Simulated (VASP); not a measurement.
# AlCo3C: single point with PBE

Crystal: AlCo3C.

```
CELL_PARAMETERS angstrom
3.72291 0.00000 0.00000
0.00000 3.72291 0.00000
0.00000 0.00000 3.72291
ATOMIC_POSITIONS crystal
Co 0.49908 0.50403 0.00993
Co 0.49804 0.99666 0.49061
Co 0.99773 0.50419 0.50316
Al 0.00017 0.00231 0.99389
C 0.50405 0.51266 0.51177
```

The cell comes from a database or a generator and needn't be the stable form of this composition.

The cell isn't the ideal one: atoms moved at random, drawn with an rms of 0.05 Å.

```json
{
  "Program": "VASP 6.6.1",
  "Task": "single point",
  "Functional": "PBE",
  "Potentials or basis": "VASP PAW PBE potentials, release 64 (Co, Al, C)",
  "Cutoff": "520 eV",
  "k mesh": "7 × 7 × 7",
  "Occupations": "fermi-dirac, width 0.05 eV",
  "Spin": "collinear spin, ferromagnetic start",
  "Starting moments": "[2.0, 2.0, 2.0, 0.0, 0.0] μB",
  "Further INCAR settings": "ALGO = Normal; EDIFF = 1e-07; NBANDS = 29"
}
```

```
Pressure                                              : -0.3 GPa
Largest force                                         : 1.152 eV/Å
Band gap on the k mesh                                : none (metal or under the smearing width)
Net moment                                            : 0.00 μB per cell
Valence electrons inside the program's atomic spheres : Co 8.59; Al 0.74; C 2.48
```

Forces in eV/Å, atoms in the order of the input:
```
Co  -0.023 -0.132 -0.292
Co   0.002  1.115  0.287
Co   0.377 -0.134 -0.033
Al  -0.015  0.050  0.137
C   -0.340 -0.900 -0.099
```

Stress tensor (GPa, compression positive):
```
-0.60 -0.11 -0.02
-0.11  0.23 -0.03
-0.02 -0.03 -0.46
```

Levels at points of the mesh, in eV from the Fermi level:
Spin up:
| k point | band 13 | band 14 | band 15 | band 16 | band 17 | band 18 | band 19 | band 20 | band 21 | band 22 |
| --- | --- | --- | --- | --- | --- | --- | --- | --- | --- | --- |
| (0.00, 0.00, 0.00) | -1.08 | -1.08 | -1.07 | -0.16 | -0.16 | -0.15 | 0.14 | 3.26 | 3.44 | 3.46 |
Spin down:
```
           k point  band 15  band 16  band 17  band 18  band 19  band 20
(0.00, 0.00, 0.00)    -1.07    -0.16    -0.16    -0.15     0.14     3.26
```

Run time: 7.5 min on 1 thread of Intel(R) Xeon(R) Platinum 8488C (Sapphire Rapids) (shared host), peak memory 0.45 GiB.

Caveat: the starting moments collapsed, and a magnetic state may lie lower.
